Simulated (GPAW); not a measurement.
# TaRu (P4/mmm) in GPAW: further runs

The runs below take TaRu through relaxation of cell and atoms, with PBEsol.

All numbers are computed with GPAW 26.7.0; they aren't measurements. Logs are shortened: lines on timing, memory, paths and dates and some standing lists are left out, and cuts for length are marked. The log counts tension as positive stress, the text compression.

## Step 1: The crystal as given

Symmetry: P4/mmm, No. 123, tetragonal system. The conventional cell has a = 3.053 Å, b = 3.053 Å, c = 3.389 Å, α = 90.00°, β = 90.00°, γ = 90.00°. Ta (site symmetry 4/mmm) has 8 Ru at 2.74 Å and 4 Ta at 3.05 Å as nearest neighbours. Ru (site symmetry 4/mmm) is surrounded by 8 Ta at 2.74 Å and 4 Ru at 3.05 Å.

## Step 2: Relaxation of cell and atoms, PBEsol

run.py reads:

```python
from ase import Atoms
from ase.filters import FrechetCellFilter
from ase.io import write
from ase.optimize import BFGS
from gpaw import GPAW, PW, setup_paths

setup_paths.insert(0, '.')

atoms = Atoms(['Ta', 'Ru'],
              cell=[[3.053, 0.0, 0.0],
                    [0.0, 3.053, 0.0],
                    [0.0, 0.0, 3.389]],
              scaled_positions=[[0.5, 0.5, 0.5],
                                [0.0, 0.0, 0.0]],
              pbc=True)

calc = GPAW(mode=PW(600),
            xc='PBEsol',
            kpts={'size': (6, 6, 6), 'gamma': True},
            occupations={'name': 'fermi-dirac', 'width': 0.05},
            nbands=28,
            convergence={'density': 1e-05, 'forces': 0.0001},
            maxiter=150,
            txt='gpaw.txt')
atoms.calc = calc
opt = BFGS(FrechetCellFilter(atoms), trajectory='relax.traj', logfile='-')
done = opt.run(fmax=0.02, steps=60)
calc.write('gs.gpw')
write('result.traj', atoms)
print('Converged:', done)
print('Cell:', atoms.cell.cellpar().round(4))
print('Volume:', round(atoms.get_volume(), 4))
print(atoms.get_scaled_positions().round(5))
```

Potentials or basis: PAW data sets generated in the run's folder for this functional, pw.

The run is started by

```
$ gpaw-setup -f PBEsol Ru Ta
$ OMP_NUM_THREADS=1 python run.py
```

gpaw.txt:

```text
__  _  _
 | _ |_)|_||  |
 |__||  | ||/\| - 26.7.0

Input parameters:
  mode=PW(ecut=600.0),
  convergence={'density': 1e-05, 'forces': 0.0001},
  kpts=MonkhorstPack(size=(6, 6, 6), gamma=True),
  maxiter=150,
  nbands=28,
  occupations=Occupations(name='fermi-dirac', width=0.05),
  xc=XC(name='PBEsol')

Diagonalizing LCAO Hamiltonian
Converting LCAO to pw mode
   .-------.
  /|       |
 * |       |
 | |  Ta   |
 | .-------.
 |/       /
 Ru------*

Atoms  # Å, Bohr magnetons
|   | symbol |        x |        y |        z |    initial magnetic moments |
|---|--------|----------|----------|----------|-----------------------------|
| 0 |     Ta | 1.526500 | 1.526500 | 1.694500 | ( 0.0000,  0.0000,  0.0000) |
| 1 |     Ru | 0.000000 | 0.000000 | 0.000000 | ( 0.0000,  0.0000,  0.0000) |

Unit cell  # Å
| periodic |        x |        y |        z |  lengths |    angles |
|----------|----------|----------|----------|----------|-----------|
|      yes | 3.053000 | 0.000000 | 0.000000 | 3.053000 | 90.000000 |
|      yes | 0.000000 | 3.053000 | 0.000000 | 3.053000 | 90.000000 |
|      yes | 0.000000 | 0.000000 | 3.389000 | 3.389000 | 90.000000 |

Number of symmetries: 16
Symmetry operations  # r_c * U_cc + t_c -> r_c
|    | kind |            matrix            |
|----|------|------------------------------|
|  0 |  E   |  1, 0, 0,  0, 1, 0,  0, 0, 1 |
|  1 |  σ   |  1, 0, 0,  0, 1, 0,  0, 0,-1 |
|  2 |  σ   |  1, 0, 0,  0,-1, 0,  0, 0, 1 |
|  3 |  C2  |  1, 0, 0,  0,-1, 0,  0, 0,-1 |
|  4 |  σ   |  0, 1, 0,  1, 0, 0,  0, 0, 1 |
|  5 |  C2  |  0, 1, 0,  1, 0, 0,  0, 0,-1 |
|  6 |  C4  |  0, 1, 0, -1, 0, 0,  0, 0, 1 |
|  7 |  S4  |  0, 1, 0, -1, 0, 0,  0, 0,-1 |
|  8 |  C4  |  0,-1, 0,  1, 0, 0,  0, 0, 1 |
|  9 |  S4  |  0,-1, 0,  1, 0, 0,  0, 0,-1 |
| 10 |  σ   |  0,-1, 0, -1, 0, 0,  0, 0, 1 |
| 11 |  C2  |  0,-1, 0, -1, 0, 0,  0, 0,-1 |
| 12 |  σ   | -1, 0, 0,  0, 1, 0,  0, 0, 1 |
| 13 |  C2  | -1, 0, 0,  0, 1, 0,  0, 0,-1 |
[... 204 lines left out ...]
Forces  # eV/Ang
|        x |        y |       z |
|----------|----------|---------|
| -0.00000 | -0.00000 | 0.00000 |  # Ta   0
|  0.00000 |  0.00000 | 0.00000 |  # Ru   1

Interpolating wave functions to new cell
   .------.
  /|      |
 * |      |
 | |  Ta  |
 | .------.
 |/      /
 Ru-----*

Atoms  # Å, Bohr magnetons
|   | symbol |        x |        y |        z |    initial magnetic moments |
|---|--------|----------|----------|----------|-----------------------------|
| 0 |     Ta | 1.520274 | 1.520274 | 1.689249 | ( 0.0000,  0.0000,  0.0000) |
| 1 |     Ru | 0.000000 | 0.000000 | 0.000000 | ( 0.0000,  0.0000,  0.0000) |

Unit cell  # Å
| periodic |        x |        y |        z |  lengths |    angles |
|----------|----------|----------|----------|----------|-----------|
|      yes | 3.040548 | 0.000000 | 0.000000 | 3.040548 | 90.000000 |
|      yes | 0.000000 | 3.040548 | 0.000000 | 3.040548 | 90.000000 |
|      yes | 0.000000 | 0.000000 | 3.378499 | 3.378499 | 90.000000 |

Number of symmetries: 16
Symmetry operations  # r_c * U_cc + t_c -> r_c
|    | kind |            matrix            |
|----|------|------------------------------|
|  0 |  E   |  1, 0, 0,  0, 1, 0,  0, 0, 1 |
|  1 |  σ   |  1, 0, 0,  0, 1, 0,  0, 0,-1 |
|  2 |  σ   |  1, 0, 0,  0,-1, 0,  0, 0, 1 |
|  3 |  C2  |  1, 0, 0,  0,-1, 0,  0, 0,-1 |
|  4 |  σ   |  0, 1, 0,  1, 0, 0,  0, 0, 1 |
|  5 |  C2  |  0, 1, 0,  1, 0, 0,  0, 0,-1 |
|  6 |  C4  |  0, 1, 0, -1, 0, 0,  0, 0, 1 |
|  7 |  S4  |  0, 1, 0, -1, 0, 0,  0, 0,-1 |
|  8 |  C4  |  0,-1, 0,  1, 0, 0,  0, 0, 1 |
|  9 |  S4  |  0,-1, 0,  1, 0, 0,  0, 0,-1 |
| 10 |  σ   |  0,-1, 0, -1, 0, 0,  0, 0, 1 |
| 11 |  C2  |  0,-1, 0, -1, 0, 0,  0, 0,-1 |
| 12 |  σ   | -1, 0, 0,  0, 1, 0,  0, 0, 1 |
| 13 |  C2  | -1, 0, 0,  0, 1, 0,  0, 0,-1 |
[... 196 lines left out ...]
Stress tensor  # eV/Ang^3
|        x |        y |        z |
|----------|----------|----------|
| 0.017580 | 0.000000 | 0.000000 |
| 0.000000 | 0.017580 | 0.000000 |
| 0.000000 | 0.000000 | 0.010672 |

Forces  # eV/Ang
|       x |       y |       z |
|---------|---------|---------|
| 0.00000 | 0.00000 | 0.00000 |  # Ta   0
| 0.00000 | 0.00000 | 0.00000 |  # Ru   1

Interpolating wave functions to new cell

            Ta

       Ru

Atoms  # Å, Bohr magnetons
|   | symbol |        x |         y |        z |    initial magnetic moments |
|---|--------|----------|-----------|----------|-----------------------------|
| 0 |     Ta | 1.514746 |  1.514746 | 1.685513 | ( 0.0000,  0.0000,  0.0000) |
| 1 |     Ru | 0.000000 | -0.000000 | 0.000000 | ( 0.0000,  0.0000,  0.0000) |

Unit cell  # Å
| periodic |         x |         y |         z |  lengths |    angles |
|----------|-----------|-----------|-----------|----------|-----------|
|      yes |  3.029493 | -0.000000 |  0.000000 | 3.029493 | 90.000000 |
|      yes | -0.000000 |  3.029493 | -0.000000 | 3.029493 | 90.000000 |
|      yes |  0.000000 | -0.000000 |  3.371025 | 3.371025 | 90.000000 |

Number of symmetries: 16
Symmetry operations  # r_c * U_cc + t_c -> r_c
|    | kind |            matrix            |
|----|------|------------------------------|
|  0 |  E   |  1, 0, 0,  0, 1, 0,  0, 0, 1 |
|  1 |  σ   |  1, 0, 0,  0, 1, 0,  0, 0,-1 |
|  2 |  σ   |  1, 0, 0,  0,-1, 0,  0, 0, 1 |
|  3 |  C2  |  1, 0, 0,  0,-1, 0,  0, 0,-1 |
|  4 |  σ   |  0, 1, 0,  1, 0, 0,  0, 0, 1 |
|  5 |  C2  |  0, 1, 0,  1, 0, 0,  0, 0,-1 |
|  6 |  C4  |  0, 1, 0, -1, 0, 0,  0, 0, 1 |
|  7 |  S4  |  0, 1, 0, -1, 0, 0,  0, 0,-1 |
|  8 |  C4  |  0,-1, 0,  1, 0, 0,  0, 0, 1 |
|  9 |  S4  |  0,-1, 0,  1, 0, 0,  0, 0,-1 |
| 10 |  σ   |  0,-1, 0, -1, 0, 0,  0, 0, 1 |
| 11 |  C2  |  0,-1, 0, -1, 0, 0,  0, 0,-1 |
| 12 |  σ   | -1, 0, 0,  0, 1, 0,  0, 0, 1 |
| 13 |  C2  | -1, 0, 0,  0, 1, 0,  0, 0,-1 |
[... 188 lines left out ...]
|         20 |        22.951 |     0.000 |
|         21 |        22.951 |     0.000 |
|        ... |               |           |
|         27 |        34.853 |     0.000 |

No gap
No difference between direct/indirect transitions

Stress tensor  # eV/Ang^3
|        x |        y |         z |
|----------|----------|-----------|
| 0.000826 | 0.000000 |  0.000000 |
| 0.000000 | 0.000826 |  0.000000 |
| 0.000000 | 0.000000 | -0.003798 |

Forces  # eV/Ang
|        x |        y |       z |
|----------|----------|---------|
|  0.00000 |  0.00000 | 0.00000 |  # Ta   0
| -0.00000 | -0.00000 | 0.00000 |  # Ru   1

Interpolating wave functions to new cell
[... 5 lines left out ...]
Atoms  # Å, Bohr magnetons
|   | symbol |        x |         y |        z |    initial magnetic moments |
|---|--------|----------|-----------|----------|-----------------------------|
| 0 |     Ta | 1.514591 |  1.514591 | 1.686191 | ( 0.0000,  0.0000,  0.0000) |
| 1 |     Ru | 0.000000 | -0.000000 | 0.000000 | ( 0.0000,  0.0000,  0.0000) |

Unit cell  # Å
| periodic |         x |        y |        z |  lengths |    angles |
|----------|-----------|----------|----------|----------|-----------|
|      yes |  3.029182 | 0.000000 | 0.000000 | 3.029182 | 90.000000 |
|      yes | -0.000000 | 3.029182 | 0.000000 | 3.029182 | 90.000000 |
|      yes |  0.000000 | 0.000000 | 3.372382 | 3.372382 | 90.000000 |

Number of symmetries: 16
Symmetry operations  # r_c * U_cc + t_c -> r_c
|    | kind |            matrix            |
|----|------|------------------------------|
|  0 |  E   |  1, 0, 0,  0, 1, 0,  0, 0, 1 |
|  1 |  σ   |  1, 0, 0,  0, 1, 0,  0, 0,-1 |
|  2 |  σ   |  1, 0, 0,  0,-1, 0,  0, 0, 1 |
|  3 |  C2  |  1, 0, 0,  0,-1, 0,  0, 0,-1 |
|  4 |  σ   |  0, 1, 0,  1, 0, 0,  0, 0, 1 |
|  5 |  C2  |  0, 1, 0,  1, 0, 0,  0, 0,-1 |
|  6 |  C4  |  0, 1, 0, -1, 0, 0,  0, 0, 1 |
|  7 |  S4  |  0, 1, 0, -1, 0, 0,  0, 0,-1 |
|  8 |  C4  |  0,-1, 0,  1, 0, 0,  0, 0, 1 |
|  9 |  S4  |  0,-1, 0,  1, 0, 0,  0, 0,-1 |
| 10 |  σ   |  0,-1, 0, -1, 0, 0,  0, 0, 1 |
| 11 |  C2  |  0,-1, 0, -1, 0, 0,  0, 0,-1 |
| 12 |  σ   | -1, 0, 0,  0, 1, 0,  0, 0, 1 |
| 13 |  C2  | -1, 0, 0,  0, 1, 0,  0, 0,-1 |
[... 186 lines left out ...]
|         20 |        22.951 |     0.000 |
|         21 |        22.951 |     0.000 |
|        ... |               |           |
|         27 |        34.851 |     0.000 |

No gap
No difference between direct/indirect transitions

Stress tensor  # eV/Ang^3
|         x |         y |         z |
|-----------|-----------|-----------|
|  0.000991 | -0.000000 |  0.000000 |
| -0.000000 |  0.000991 |  0.000000 |
|  0.000000 |  0.000000 | -0.003272 |

Forces  # eV/Ang
|        x |       y |       z |
|----------|---------|---------|
| -0.00000 | 0.00000 | 0.00000 |  # Ta   0
| -0.00000 | 0.00000 | 0.00000 |  # Ru   1

Interpolating wave functions to new cell

            Ta

       Ru

Atoms  # Å, Bohr magnetons
|   | symbol |        x |         y |        z |    initial magnetic moments |
|---|--------|----------|-----------|----------|-----------------------------|
| 0 |     Ta | 1.512256 |  1.512256 | 1.692712 | ( 0.0000,  0.0000,  0.0000) |
| 1 |     Ru | 0.000000 | -0.000000 | 0.000000 | ( 0.0000,  0.0000,  0.0000) |

Unit cell  # Å
| periodic |        x |         y |         z |  lengths |    angles |
|----------|----------|-----------|-----------|----------|-----------|
|      yes | 3.024512 |  0.000000 |  0.000000 | 3.024512 | 90.000000 |
|      yes | 0.000000 |  3.024512 | -0.000000 | 3.024512 | 90.000000 |
|      yes | 0.000000 | -0.000000 |  3.385425 | 3.385425 | 90.000000 |

Number of symmetries: 16
Symmetry operations  # r_c * U_cc + t_c -> r_c
|    | kind |            matrix            |
|----|------|------------------------------|
|  0 |  E   |  1, 0, 0,  0, 1, 0,  0, 0, 1 |
|  1 |  σ   |  1, 0, 0,  0, 1, 0,  0, 0,-1 |
|  2 |  σ   |  1, 0, 0,  0,-1, 0,  0, 0, 1 |
|  3 |  C2  |  1, 0, 0,  0,-1, 0,  0, 0,-1 |
|  4 |  σ   |  0, 1, 0,  1, 0, 0,  0, 0, 1 |
|  5 |  C2  |  0, 1, 0,  1, 0, 0,  0, 0,-1 |
|  6 |  C4  |  0, 1, 0, -1, 0, 0,  0, 0, 1 |
|  7 |  S4  |  0, 1, 0, -1, 0, 0,  0, 0,-1 |
|  8 |  C4  |  0,-1, 0,  1, 0, 0,  0, 0, 1 |
|  9 |  S4  |  0,-1, 0,  1, 0, 0,  0, 0,-1 |
| 10 |  σ   |  0,-1, 0, -1, 0, 0,  0, 0, 1 |
| 11 |  C2  |  0,-1, 0, -1, 0, 0,  0, 0,-1 |
| 12 |  σ   | -1, 0, 0,  0, 1, 0,  0, 0, 1 |
| 13 |  C2  | -1, 0, 0,  0, 1, 0,  0, 0,-1 |
[... 137 lines left out ...]
SCF iterations
|iter     | |      energy | eigst |  dens |force |
|---------|-|-------------|-------|-------|------|
|iter:   1| |  -21.568120 | -2.11 |       |      |
|iter:   2| |  -21.568077 | -5.37 | -2.80 |      |
|iter:   3| |  -21.567892c| -5.50 | -2.83 |      |
|iter:   4| |  -21.567850c| -5.75 | -3.09 |      |
|iter:   5| |  -21.567845c| -7.37 | -3.73 |      |
|iter:   6| |  -21.567846c| -8.10c| -4.15 |      |
|iter:   7| |  -21.567846c| -8.64c| -4.97 |      |
|iter:   8| |  -21.567846c| -9.32c| -5.57c|      |
|iter:   9| |  -21.567846c|-10.13c| -6.50c|-25.08c|

Converged in 9 steps
Energy contributions relative to reference atoms: (reference = -547228.179055)

Energy contributions:
  Kinetic:           5.182569
  Coulomb:          -9.587362
  Zero:             -0.403003
  External:          0.000000
  Xc:              -16.751802
  Entropy:          -0.016496
  Spinorbit:         0.000000
  ----------------------------
  Free energy:     -21.576094
  Extrapolated:    -21.567846
[... 38 lines left out ...]
Forces  # eV/Ang
|        x |        y |       z |
|----------|----------|---------|
| -0.00000 | -0.00000 | 0.00000 |  # Ta   0
|  0.00000 |  0.00000 | 0.00000 |  # Ru   1

# Writing to gs.gpw (mode='')
```

It took 48 s on 1 thread of Intel Xeon 6975P-C (Granite Rapids), shared host; peak memory 0.27 GiB.

Results:

```yaml
Free_energy: -21.5761 eV
Relaxed_volume: 15.48 Å³/atom
Relaxed_cell: a = 3.025 Å, b = 3.025 Å, c = 3.385 Å, α = 90.00°, β = 90.00°, γ = 90.00°
Space_group_after_relaxing_to_0.05_Å: P4/mmm (No. 123)
Energy_gained_by_relaxing: 5.5 meV/atom
Ionic_steps: 5
Pressure_after_relaxing: -0.1 GPa
Band_gap_on_the_k_mesh: none (metal or under the smearing width)
```

The path:
| step | energy change (eV) | largest force (eV/Å) | pressure (GPa) | volume (Å³) |
| --- | --- | --- | --- | --- |
| 1 | 0.0000 | 0.0000 | -5.34 | 31.59 |
| 2 | -0.0087 | 0.0000 | -2.45 | 31.23 |
| 3 | -0.0109 | 0.0000 | 0.11 | 30.94 |
| 4 | -0.0110 | 0.0000 | 0.07 | 30.94 |
| 5 | -0.0110 | 0.0000 | -0.05 | 30.97 |

Final structure:
```
Ta Ru
1.0
     3.02451    0.00000    0.00000
     0.00000    3.02451    0.00000
     0.00000    0.00000    3.38542
Ta Ru
1 1
Direct
  0.50000 0.50000 0.50000
  0.00000 0.00000 0.00000
```

Caveat: the real-space grid changes only in steps as the cell moves. Spin-orbit coupling is left out, which matters for the levels of Ta.

(Part 1 of 2 ends here.)
